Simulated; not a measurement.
Input and command of a calculation (plane waves; scalar-relativistic PAW potentials unless the input names others):

```yaml
crystal:
  lattice:
    - [-1.81286595, 1.86432435, 2.27988345]
    - [1.81286595, -1.86432435, 2.27988345]
    - [1.81286595, 1.86432435, -2.27988345]
  atoms:
    - { symbol: Sn, position: [0.0, 0.0, 0.0] }
basis:
  ecutwfc: 420
kpoints:
  mp_grid: { grid: [20, 20, 20] }
hamiltonian:
  xc: lda
scf:
  occupations: { method: gaussian, width: 0.15 }
  mixing_beta: 60
  max_iter: 75
output:
  forces: true
  eigenvalues: true
  stress: true
```

```bash
dft run input.yaml --threads 1 --pin off --max-ram 2560MiB --backend cpu --events-out ev --progress --plain --runs-dir out
```

Problem. What is wrong with this input?

Solution. The program refuses it, because of a keyword of another program (scf.mixing_beta: not typed → 60). Without that key it is accepted.

Abridged log:
```
Error: YAML parse error: error: line 16 column 3: unknown field `mixing_beta`, expected one of max_iter, algorithm, n_extra_bands, self_checks, convergence, lower_state_search, omitted_lower_state_checks, lower_solution_reach, mixing, occupations, eigensolver, initial_density, exx
  --> <input>:16:3
   |
14 | scf:
15 |   occupations: { method: gaussian, width: 0.15 }
16 |   mixing_beta: 60
   |   ^ unknown field `mixing_beta`, expected one of max_iter, algorithm, n_extra_bands, self_checks, convergence, lower_state_search, omitted_lower_state_checks, lower_solution_reach, mixing, occupations, eigensolver, initial_density, exx
17 |   max_iter: 75
18 | output:
   |
```